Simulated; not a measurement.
Debugging an SCF with some post-processing of La3Al, space group Pm-3m (unnamed code through its Python package).

`run_report.py`:
```python
"""Electronic structure of La3Al, looked at from several sides."""

from pathlib import Path
import itertools

import dft as az
import numpy as np

FILLING = "fixed"
FUNCTIONAL = "PBEsol"
MAX_SCF = 85

structure = (
    az.Lattice.from_parameters(4.977452, 4.977452, 4.977452, alpha=90.0, beta=90.0, gamma=90.0)
    .atom("La", (0.0, 0.5, 0.5))
    .atom("La", (0.5, 0.5, 0.0))
    .atom("La", (0.5, 0.0, 0.5))
    .atom("Al", (0.0, 0.0, 0.0))
)

model = (
    structure.calculation()
    .basis(41 * az.Ry)
    .occupations(FILLING)  # whole-number filling, right only where there is a gap
    .functional(FUNCTIONAL)
    .kpoints(5)
    .scf(max_iterations=MAX_SCF)
    .band_table()  # levels at the mesh points
    .density_of_states(energy_step=0.05, method="smearing", broadening_width=0.2)
    .density()  # keep the density on its grid
    .electron_localization_function()  # 1 for a lone pair or bond, 0.5 for a uniform gas
    .output_files(volumetric_format="npy")
)
res = model.run(threads=1, backend="cpu")
data = res.report

n_atoms = len(data["lattice"]["sites"])
print("F =", round(data["free_energy_ev"], 4), "eV for", n_atoms, "atoms")
print("E(sigma -> 0) =", round(data["energy_sigma0_ev"], 4), "eV, TS =", round(data["entropy_ts_ev"], 5), "eV")
print("closed by", data["closed_by"], "after", data["n_iterations"], "iterations")

table = np.array(data["eigenvalues_ev"]) - data["fermi_energy_ev"]
filling = np.array(data["occupations"])
weights = np.tile(data["kweights"], len(table) // len(data["kweights"]))
print("band   lowest  highest (eV from E_F)  electrons")
for band in range(table.shape[1]):
    if table[:, band].max() > -12:
        print(f"{band + 1:4d} {table[:, band].min():8.3f} {table[:, band].max():8.3f} {weights @ filling[:, band]:18.4f}")
print("electrons counted from the table:", round(float(weights @ filling.sum(axis=1)), 5))

dos = res.density_of_states()
energy = np.asarray(dos.energies_ev) - dos.fermi_ev
states, count = np.asarray(dos.spin_summed_g_bin_mean_per_ev), np.asarray(dos.spin_summed_integrated)
g_fermi = float(np.interp(0.0, energy, states))
print(f"g(E_F) = {g_fermi:.3f} states/eV per cell")
# Sommerfeld coefficient of bare band electrons: pi^2 k_B^2 g / 3
gamma = np.pi ** 2 / 3 * 8.617333e-5 ** 2 * g_fermi * 96485.33e3 / len(res.lattice.sites)
print(f"bare Sommerfeld coefficient {gamma:.2f} mJ/(mol of atoms K^2)")
for low, high in ((-10, -6), (-6, -3), (-3, 0), (0, 3)):
    print(f"states between {low} and {high} eV: {np.interp(high, energy, count) - np.interp(low, energy, count):.3f}")

# ELF is 0.5 in a uniform gas and nears 1 where pairs localise
folder = Path(res.write_results("elf"))
elf = np.load(folder / "elf.npy")
peak = np.unravel_index(elf.argmax(), elf.shape)
print(f"largest ELF {elf.max():.3f} at grid fractions", np.round(np.array(peak) / elf.shape, 3))
for level in (0.2, 0.5, 0.7, 0.8, 0.9):
    print(f"share of the cell with ELF over {level}: {np.mean(elf > level):.3f}")

# valence electrons inside a sphere about each atom
rho = res.density()
total = sum(channel.density_e_per_ang3 for channel in rho.channels[:2])
grid_cell = np.asarray(rho.fft_grid_basis) @ res.lattice.cell_ang
mesh = np.stack(np.meshgrid(*[np.arange(n) / n for n in rho.dims], indexing="ij"), axis=-1)
for site in res.lattice.sites:
    offset = mesh - site.position_ang @ np.linalg.inv(grid_cell)
    offset -= offset.round()
    distance = np.min([np.linalg.norm((offset + shift) @ grid_cell, axis=-1) for shift in itertools.product((-1, 0, 1), repeat=3)], axis=0)
    inside = [total[distance < radius].sum() * rho.cell_volume_ang3 / total.size for radius in (0.8, 1.0, 1.2)]
    print(site.symbol, "electrons within 0.8, 1.0, 1.2 A:", np.round(inside, 2))
```

```console
$ python run_report.py
RunWarning: iter 1: σ=0 fill of 18 bands saw a band overlap (occupied 10.9619 eV > unoccupied 9.6954 eV) — on an unconverged iterate often a transient of an unconverged empty band; one that stands at the close is told there (band_overlap_at_count); if the run [...]
RunWarning: a fill by count may have filled part of one level: at k-index 9 the highest filled band, 10.938842 eV, and the lowest empty band, 10.938842 eV, stand 3.661e-12 eV apart, within the solve's uncertainty, 3.162e-4 eV. If they are one level, whatever [...]
RunWarning: the bands overlap at the fill by count (18 filled at each k-point of a channel): the highest filled level, 10.965312 eV at k-index 5, stands 1.2391 eV over the lowest empty one, 9.726163 eV at k-index 0, so that a fill of the lowest levels lies [...]
F = -19008.8114 eV for 4 atoms
E(sigma -> 0) = -19008.8114 eV, TS = 0.0 eV
closed by deck_thresholds after 7 iterations
band   lowest  highest (eV from E_F)  electrons
  13   -5.615   -4.274             2.0000
  14   -2.942   -1.638             2.0000
  15   -1.685   -1.119             2.0000
  16   -1.412   -0.883             2.0000
  17   -1.239   -0.414             2.0000
  18   -1.239    0.000             2.0000
  19   -1.239    0.151             0.0000
  20    0.137    0.907             0.0000
  21    0.520    0.945             0.0000
  22    0.524    1.062             0.0000
electrons counted from the table: 36.0
g(E_F) = 5.471 states/eV per cell
bare Sommerfeld coefficient 3.22 mJ/(mol of atoms K^2)
states between -10 and -6 eV: 0.000
states between -6 and -3 eV: 2.006
states between -3 and 0 eV: 11.343
states between 0 and 3 eV: 6.652
largest ELF 0.838 at grid fractions [0.6   0.075 0.4  ]
share of the cell with ELF over 0.2: 0.718
share of the cell with ELF over 0.5: 0.317
share of the cell with ELF over 0.7: 0.150
share of the cell with ELF over 0.8: 0.051
share of the cell with ELF over 0.9: 0.000
La electrons within 0.8, 1.0, 1.2 A: [3.42 5.4  7.18]
La electrons within 0.8, 1.0, 1.2 A: [3.42 5.4  7.18]
La electrons within 0.8, 1.0, 1.2 A: [3.42 5.4  7.18]
Al electrons within 0.8, 1.0, 1.2 A: [0.29 0.65 1.22]
```
(Warnings from the package without file and line, shortened.)

No error stopped it. What is wrong with the input all the same?

The fault: fixed occupations, though the bands overlap at this level of theory. Mended:

The script, `run_report.py`:
```python
"""Electronic structure of La3Al, looked at from several sides."""

from pathlib import Path
import itertools

import dft as az
import numpy as np

FILLING = "gaussian"
SMEARING_WIDTH = 0.05
FUNCTIONAL = "PBEsol"
MAX_SCF = 85

structure = (
    az.Lattice.from_parameters(4.977452, 4.977452, 4.977452, alpha=90.0, beta=90.0, gamma=90.0)
    .atom("La", (0.0, 0.5, 0.5))
    .atom("La", (0.5, 0.5, 0.0))
    .atom("La", (0.5, 0.0, 0.5))
    .atom("Al", (0.0, 0.0, 0.0))
)

model = (
    structure.calculation()
    .basis(41 * az.Ry)
    .occupations(FILLING, width=SMEARING_WIDTH)  # smearing steadies the SCF of a metal
    .functional(FUNCTIONAL)
    .kpoints(5)
    .scf(max_iterations=MAX_SCF)
    .band_table()  # levels at the mesh points
    .density_of_states(energy_step=0.05, method="smearing", broadening_width=0.2)
    .density()  # keep the density on its grid
    .electron_localization_function()  # 1 for a lone pair or bond, 0.5 for a uniform gas
    .output_files(volumetric_format="npy")
)
res = model.run(threads=1, backend="cpu")
data = res.report

n_atoms = len(data["lattice"]["sites"])
print("F =", round(data["free_energy_ev"], 4), "eV for", n_atoms, "atoms")
print("E(sigma -> 0) =", round(data["energy_sigma0_ev"], 4), "eV, TS =", round(data["entropy_ts_ev"], 5), "eV")
print("closed by", data["closed_by"], "after", data["n_iterations"], "iterations")

table = np.array(data["eigenvalues_ev"]) - data["fermi_energy_ev"]
filling = np.array(data["occupations"])
weights = np.tile(data["kweights"], len(table) // len(data["kweights"]))
print("band   lowest  highest (eV from E_F)  electrons")
for band in range(table.shape[1]):
    if table[:, band].max() > -12:
        print(f"{band + 1:4d} {table[:, band].min():8.3f} {table[:, band].max():8.3f} {weights @ filling[:, band]:18.4f}")
print("electrons counted from the table:", round(float(weights @ filling.sum(axis=1)), 5))

dos = res.density_of_states()
energy = np.asarray(dos.energies_ev) - dos.fermi_ev
states, count = np.asarray(dos.spin_summed_g_bin_mean_per_ev), np.asarray(dos.spin_summed_integrated)
g_fermi = float(np.interp(0.0, energy, states))
print(f"g(E_F) = {g_fermi:.3f} states/eV per cell")
# Sommerfeld coefficient of bare band electrons: pi^2 k_B^2 g / 3
gamma = np.pi ** 2 / 3 * 8.617333e-5 ** 2 * g_fermi * 96485.33e3 / len(res.lattice.sites)
print(f"bare Sommerfeld coefficient {gamma:.2f} mJ/(mol of atoms K^2)")
for low, high in ((-10, -6), (-6, -3), (-3, 0), (0, 3)):
    print(f"states between {low} and {high} eV: {np.interp(high, energy, count) - np.interp(low, energy, count):.3f}")

# ELF is 0.5 in a uniform gas and nears 1 where pairs localise
folder = Path(res.write_results("elf"))
elf = np.load(folder / "elf.npy")
peak = np.unravel_index(elf.argmax(), elf.shape)
print(f"largest ELF {elf.max():.3f} at grid fractions", np.round(np.array(peak) / elf.shape, 3))
for level in (0.2, 0.5, 0.7, 0.8, 0.9):
    print(f"share of the cell with ELF over {level}: {np.mean(elf > level):.3f}")

# valence electrons inside a sphere about each atom
rho = res.density()
total = sum(channel.density_e_per_ang3 for channel in rho.channels[:2])
grid_cell = np.asarray(rho.fft_grid_basis) @ res.lattice.cell_ang
mesh = np.stack(np.meshgrid(*[np.arange(n) / n for n in rho.dims], indexing="ij"), axis=-1)
for site in res.lattice.sites:
    offset = mesh - site.position_ang @ np.linalg.inv(grid_cell)
    offset -= offset.round()
    distance = np.min([np.linalg.norm((offset + shift) @ grid_cell, axis=-1) for shift in itertools.product((-1, 0, 1), repeat=3)], axis=0)
    inside = [total[distance < radius].sum() * rho.cell_volume_ang3 / total.size for radius in (0.8, 1.0, 1.2)]
    print(site.symbol, "electrons within 0.8, 1.0, 1.2 A:", np.round(inside, 2))
```

With that change:

```console
$ python run_report.py
F = -19009.1043 eV for 4 atoms
E(sigma -> 0) = -19009.0982 eV, TS = 0.01217 eV
closed by deck_thresholds after 6 iterations
band   lowest  highest (eV from E_F)  electrons
  13   -5.467   -4.129             2.0000
  14   -2.759   -1.465             2.0000
  15   -1.516   -0.943             2.0000
  16   -1.256   -0.716             2.0000
  17   -1.061   -0.254             2.0000
  18   -1.061    0.173             1.4255
  19   -1.061    0.322             0.5745
  20    0.302    1.072             0.0000
  21    0.680    1.103             0.0000
  22    0.680    1.218             0.0000
electrons counted from the table: 36.0
g(E_F) = 5.932 states/eV per cell
bare Sommerfeld coefficient 3.50 mJ/(mol of atoms K^2)
states between -10 and -6 eV: 0.000
states between -6 and -3 eV: 2.001
states between -3 and 0 eV: 10.344
states between 0 and 3 eV: 7.656
largest ELF 0.839 at grid fractions [0.075 0.4   0.4  ]
share of the cell with ELF over 0.2: 0.725
share of the cell with ELF over 0.5: 0.318
share of the cell with ELF over 0.7: 0.147
share of the cell with ELF over 0.8: 0.052
share of the cell with ELF over 0.9: 0.000
La electrons within 0.8, 1.0, 1.2 A: [3.41 5.4  7.18]
La electrons within 0.8, 1.0, 1.2 A: [3.41 5.4  7.18]
La electrons within 0.8, 1.0, 1.2 A: [3.41 5.4  7.18]
Al electrons within 0.8, 1.0, 1.2 A: [0.29 0.65 1.22]
```

Reading the output:
- Absolute energies stand on the zero of these potentials, so only differences at equal settings mean something. A total without «per atom» is that of the cell as typed.
- The mesh is modest for a metal, so energies can be off by several to tens of meV an atom and pressures by half a GPa or more; differences at equal mesh fare better.
- Densities and potentials on the grid are those of the valence electrons, and inside the cores they hang on the potentials used.
- The structure comes from a database of computed cells and needn't be a stable or known phase.
- Gaps and levels are Kohn-Sham values on a finite set of k-points, without spin-orbit coupling.
- The computed bands are complete only to about 0.7 eV above the Fermi level; beyond that the density of states is undercounted.
- Wall time of the script: 3.2 s on 1 thread of Arm Neoverse V2, with other jobs on the host, peak memory 0.43 GiB.

(Lines on the test bed's own set-up are left out of the output.)
